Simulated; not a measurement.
# CuO (Tenorite) (C2/c): further runs, part 2 of 2

The steps go on from the part before.

**3. Relaxation of cell and atoms, r2SCAN, target pressure 2 GPa, at which the enthalpy is minimised**

input.yaml reads:

```yaml
crystal:
  lattice:
    - [2.34185, -1.7113, 0.0]
    - [2.34185, 1.7113, 0.0]
    - [-0.8500274268, 0.0, 5.0578693947]
  atoms:
    - { symbol: Cu, position: [0.5, 0.0, 0.5] }
    - { symbol: Cu, position: [0.0, 0.5, 0.0] }
    - { symbol: O, position: [0.4184, 0.5816, 0.75] }
    - { symbol: O, position: [0.5816, 0.4184, 0.25] }
hamiltonian:
  xc: r2scan
  pseudopotentials: { kind: paw }
kpoints:
  mp_grid: { grid: [10, 10, 5] }
scf:
  occupations: { method: fermi_dirac, width: 0.05 }
output:
  forces: true
  stress: true
  eigenvalues: true
  write_density: true
  write_potential: true
  elf: true
  volumetric_format: npy
relax:
  f_tol: 0.01
  max_steps: 40
  cell: { stress_tol: 0.05, p_target: 2.0 }
```

Potentials or basis: built-in PAW.

On the command line:

```
dft run input.yaml --threads 2 --pin off --max-ram 5632MiB --backend cpu --events-out ev --progress --plain --runs-dir out
```

Wall time 3.3 min (2 threads of Arm Neoverse V2, shared host); peak memory 0.55 GiB.

The run converged. Its results:

```
Free energy                                            : -14397.2885 eV
Relaxed volume                                         : 10.60 Å³/atom
Relaxed cell                                           : a = 2.878 Å, b = 2.878 Å, c = 5.120 Å, α = 89.97°, β = 89.97°, γ = 89.78°
Space group after relaxing (to 0.05 Å)                 : P4_2/mmc (No. 131)
Energy change on relaxing (the enthalpy is what falls) : -27.3 meV/atom
Ionic steps                                            : 15
Pressure after relaxing                                : 2.0 GPa
Band gap on the k mesh                                 : none (metal or under the smearing width)
```

The path:
| step | energy change (eV) | largest force (eV/Å) | volume (Å³) |
| --- | --- | --- | --- |
| 1 | 0.0000 | 0.2855 | 40.54 |
| 2 | -0.0121 | 0.2287 | 40.42 |
| 3 | -0.0453 | 0.0734 | 40.70 |
| 4 | -0.0588 | 0.0457 | 41.03 |
| 5 | -0.0909 | 0.0786 | 42.15 |
| 6 | -0.0964 | 0.0045 | 42.20 |
| 7 | -0.0973 | 0.0012 | 42.24 |
| 8 | -0.0974 | 0.0009 | 42.24 |
| 9 | -0.0975 | 0.0019 | 42.25 |
| 10 | -0.0974 | 0.0000 | 42.24 |
| 11 | -0.1046 | 0.0003 | 42.24 |
| 12 | -0.1077 | 0.0008 | 42.35 |
| 13 | -0.1078 | 0.0069 | 42.31 |
| 14 | -0.1089 | 0.0003 | 42.39 |
| 15 | -0.1092 | 0.0003 | 42.39 |

Final structure:
```xyz
4
Lattice="2.0324 -2.0309 0.1589 2.0324 2.0309 0.1589 -0.3946 0.0000 5.1045" Properties=species:S:1:pos:R:3 pbc="T T T"
Cu    0.8189   -1.0154    2.6317
Cu    1.0162    1.0154    0.0794
O     1.7365   -0.0011    3.9872
O     1.9338    0.0011    1.4350
```

Levels at points of the mesh, in eV from the Fermi level:
| k point | band 21 | band 22 | band 23 | band 24 | band 25 | band 26 | band 27 | band 28 | band 29 | band 30 |
| --- | --- | --- | --- | --- | --- | --- | --- | --- | --- | --- |
| (0.00, 0.00, 0.00) | -2.70 | -2.70 | -2.61 | -2.29 | 0.69 | 0.70 | 1.78 | 6.59 | 7.87 | 14.11 |
| (0.00, -0.50, 0.00) | -2.63 | -2.20 | -1.80 | -1.76 | 0.25 | 0.48 | 3.83 | 6.43 | 7.15 | 11.72 |
| (-0.50, -0.50, 0.00) | -2.69 | -2.69 | -1.59 | -1.40 | -1.39 | 1.24 | 2.27 | 7.47 | 10.54 | 10.62 |

Caveat: the plane-wave basis is chosen anew once the cell has moved, so the energies of steps on either side of that aren't comparable; the run has no spin polarisation; semilocal functionals often make such compounds metallic where correlation or magnetic order opens a gap, which also shifts bond lengths; the PAW data sets come from PBE, with cores solved anew for the run's functional, which leaves a small shift of forces and pressure.

**4. Relaxation of cell and atoms, r2SCAN, target pressure 5 GPa, at which the enthalpy is minimised**

Changes to input.yaml since step 3:

```diff
@@ -21,6 +21,2 @@
   eigenvalues: true
-  write_density: true
-  write_potential: true
-  elf: true
-  volumetric_format: npy
 relax:
@@ -28,2 +24,2 @@
   max_steps: 40
-  cell: { stress_tol: 0.05, p_target: 2.0 }
+  cell: { stress_tol: 0.05, p_target: 5.0 }
```

On the command line:

```
dft run input.yaml --threads 2 --pin off --max-ram 5632MiB --backend cpu --events-out ev --progress --plain --runs-dir out
```

Wall time 4.2 min (2 threads of Arm Neoverse V2, shared host); peak memory 0.55 GiB.

It converged, with:

```yaml
Free_energy: -14397.2720 eV
Relaxed_volume: 10.41 Å³/atom
Relaxed_cell: a = 2.853 Å, b = 2.853 Å, c = 5.116 Å, α = 90.40°, β = 90.40°, γ = 89.11°
Space_group_after_relaxing_to_0.05_Å: C2/c (No. 15)
Energy_change_on_relaxing_the_enthalpy_is_what_falls: -23.1 meV/atom
Ionic_steps: 19
Pressure_after_relaxing: 5.0 GPa
Band_gap_on_the_k_mesh: none (metal or under the smearing width)
```

The path:
```tsv
step	energy change (eV)	largest force (eV/Å)	volume (Å³)
1	0.0000	0.2855	40.54
2	-0.0033	0.2104	39.90
3	0.0012	0.0711	39.35
4	-0.0058	0.0290	39.47
5	-0.0251	0.0303	39.91
6	-0.0580	0.0149	40.78
7	-0.0674	0.0173	41.04
8	-0.0740	0.0023	41.23
9	-0.0747	0.0103	41.25
10	-0.0784	0.0021	41.36
11	-0.0779	0.0026	41.35
12	-0.0812	0.0025	41.35
13	-0.0868	0.0010	41.50
14	-0.0948	0.0302	41.74
15	-0.0926	0.0008	41.65
16	-0.0922	0.0002	41.64
17	-0.0927	0.0027	41.66
18	-0.0921	0.0001	41.64
19	-0.0926	0.0000	41.64
```

Final structure:
```
CELL_PARAMETERS angstrom
2.02788 -2.00170 0.14671
2.02788 2.00170 0.14671
-0.41921 0.00000 5.09845
ATOMIC_POSITIONS crystal
Cu 0.50000 0.00000 0.50000
Cu 0.00000 0.50000 0.00000
O 0.49697 0.50303 0.75000
O 0.50303 0.49697 0.25000
```

Levels at points of the mesh, in eV from the Fermi level:
| k point | band 23 | band 24 | band 25 | band 26 | band 27 | band 28 |
| --- | --- | --- | --- | --- | --- | --- |
| (0.00, 0.00, 0.00) | -2.67 | -2.36 | 0.67 | 0.72 | 1.83 | 6.63 |
| (0.00, -0.50, 0.00) | -1.83 | -1.79 | 0.25 | 0.47 | 3.76 | 6.51 |
| (-0.50, -0.50, 0.00) | -1.60 | -1.41 | -1.40 | 1.27 | 2.24 | 7.46 |

Caveat: the plane-wave basis is chosen anew once the cell has moved, so the energies of steps on either side of that aren't comparable; the run has no spin polarisation; semilocal functionals often make such compounds metallic where correlation or magnetic order opens a gap, which also shifts bond lengths; the PAW data sets come from PBE, with cores solved anew for the run's functional, which leaves a small shift of forces and pressure. With open d or f shells a metallic result of r2SCAN can be an artefact of self-interaction; +U or a hybrid may open a gap.

**5. Relaxation of cell and atoms, r2SCAN, target pressure 10 GPa, at which the enthalpy is minimised**

Changes to input.yaml since step 4:

```diff
@@ -24,2 +24,2 @@
   max_steps: 40
-  cell: { stress_tol: 0.05, p_target: 5.0 }
+  cell: { stress_tol: 0.05, p_target: 10.0 }
```

Potentials or basis: built-in PAW.

On the command line:

```
dft run input.yaml --threads 2 --pin off --max-ram 5632MiB --backend cpu --events-out ev --progress --plain --runs-dir out
```

The program printed:

```text
Warning: RAYON_NUM_THREADS=2 ignored (pool sized by the plan → 2); use --threads N
Engine: dft, aarch64-unknown-linux-gnu
Pseudopotentials: kind: paw
Pseudopotential: Cu, paw, valence charge 19, recommended cutoff 500 eV (meta_gga), Cu.paw
Pseudopotential: O, paw, valence charge 6, recommended cutoff 500 eV (meta_gga), O.paw
Functional definition: r2SCAN
  parameter k0 = 0.174
  parameter k1 = 0.065
[... 144 lines left out ...]
  k-point 1: bands = ["-103.4015", "-103.4007", "-59.3893", "-59.3866", "-59.3473", "-59.3401", "-58.9498", "-58.9497", "-8.2744", "-7.1174", "4.7051", "7.2042", "7.4704", "8.8298", "9.1377", "9.1629", "9.9708", "10.1537", "10.3452", "10.3743", "10.6530", "10.8507", "11.0526", "11.1957", "13.4366", "14.1210", "16.0975", "19.3433", "23.1658", "27.5116"]
  k-point 2: bands = ["-103.4013", "-103.4010", "-59.3883", "-59.3873", "-59.3452", "-59.3424", "-58.9498", "-58.9497", "-7.9532", "-7.5151", "5.7982", "7.2632", "7.4394", "7.6099", "8.6698", "8.6947", "10.1282", "10.2287", "10.4398", "10.5097", "10.6302", "10.8415", "11.3495", "11.4745", "13.4353", "13.7327", "17.2362", "18.3958", "24.8014", "26.6772"]
  k-point 140: bands = ["-103.3994", "-103.3993", "-59.4024", "-59.4004", "-59.3472", "-59.3449", "-58.9609", "-58.9597", "-6.8523", "-6.7535", "5.6857", "6.2106", "6.9015", "7.0264", "7.4498", "7.8093", "10.0273", "10.3496", "10.6316", "10.6393", "11.2341", "11.2467", "11.6890", "11.8196", "12.6407", "13.3065", "18.2981", "19.5389", "22.8916", "23.7783"]
--- Relaxed structure (6 steps of the walk, 6 accepted, 1 SCFs on fresh bases) ---
  F+E_penalty+E_count = -14397.11597804 eV   max|allowed force component| = 1.766e-3 eV/Å   (the final SCF, on the basis selected at the relaxed cell)
  cell:  # Å, volume = 38.1414 Å³
    - [2.294668577091548, -1.6755316414204346, -0.03363693644543259]
    - [2.294668577091548, 1.6755316414204346, -0.03363693644543261]
    - [-0.9055500810567579, -1.8752154042546278e-17, 4.973417200741594]
  atoms:
    - { symbol: Cu, position: [0.49999999999999994, 1.3877787807814457e-17, 0.49999999999999983] }
    - { symbol: Cu, position: [2.417770844642675e-17, 0.49999999999999983, -4.336808689942018e-19] }
    - { symbol: O, position: [0.41335023434519363, 0.5866497656548062, 0.7499999999999999] }
    - { symbol: O, position: [0.5866497656548062, 0.41335023434519347, 0.24999999999999997] }
```

It took 73 s on 2 threads of Arm Neoverse V2, shared host; peak memory 0.55 GiB.

Results:

* Free energy: -14397.1160 eV
* Relaxed volume: 9.54 Å³/atom
* Relaxed cell: a = 2.841 Å, b = 2.841 Å, c = 5.055 Å, α = 98.99°, β = 98.99°, γ = 72.27°
* Space group after relaxing (to 0.05 Å): C2/c (No. 15)
* Energy change on relaxing (the enthalpy is what falls): +15.8 meV/atom
* Ionic steps: 7
* Pressure after relaxing: 10.0 GPa
* Band gap on the k mesh: none (metal or under the smearing width)

Step by step:
| step | energy change (eV) | largest force (eV/Å) | volume (Å³) |
| --- | --- | --- | --- |
| 1 | 0.0000 | 0.2855 | 40.54 |
| 2 | 0.0226 | 0.1744 | 39.04 |
| 3 | 0.0730 | 0.0321 | 37.97 |
| 4 | 0.0656 | 0.0211 | 38.08 |
| 5 | 0.0611 | 0.0068 | 38.14 |
| 6 | 0.0611 | 0.0017 | 38.14 |
| 7 | 0.0634 | 0.0018 | 38.14 |

Final structure:
```cif
data_structure
_symmetry_space_group_name_H-M 'P 1'
_symmetry_Int_Tables_number 1
_cell_length_a 2.8415
_cell_length_b 2.8415
_cell_length_c 5.0552
_cell_angle_alpha 98.993
_cell_angle_beta 98.993
_cell_angle_gamma 72.267
_cell_volume 38.14
loop_
_atom_site_label
_atom_site_type_symbol
_atom_site_fract_x
_atom_site_fract_y
_atom_site_fract_z
_atom_site_occupancy
Cu1 Cu 0.50000 0.00000 0.50000 1
Cu2 Cu 0.00000 0.50000 0.00000 1
O1 O 0.41335 0.58665 0.75000 1
O2 O 0.58665 0.41335 0.25000 1
```

Caveat: the plane-wave basis is chosen anew once the cell has moved, so the energies of steps on either side of that aren't comparable; the run has no spin polarisation; semilocal functionals often make such compounds metallic where correlation or magnetic order opens a gap, which also shifts bond lengths; the PAW data sets come from PBE, with cores solved anew for the run's functional, which leaves a small shift of forces and pressure. With open d or f shells a metallic result of r2SCAN can be an artefact of self-interaction; +U or a hybrid may open a gap.

**6. The runs side by side**

```tsv
cell	target pressure (GPa)	gap on the mesh (eV)	pressure (GPa)
relaxed	0	none	0.0
relaxed to 2 GPa	2	none	2.0
relaxed to 5 GPa	5	none	5.0
relaxed to 10 GPa	10	none	10.0
```

Alike in all rows: task relaxation of cell and atoms; level r2SCAN; potentials or basis built-in PAW; no spin polarisation; k mesh 10 × 10 × 5; cutoff (eV) 500; smearing fermi-dirac 0.05 eV.

Caveats: the plane-wave basis is chosen anew once the cell has moved, so the energies of steps on either side of that aren't comparable; the run has no spin polarisation; semilocal functionals often make such compounds metallic where correlation or magnetic order opens a gap, which also shifts bond lengths; the PAW data sets come from PBE, with cores solved anew for the run's functional, which leaves a small shift of forces and pressure.

Absolute energies hang on the potentials; compare differences alone.
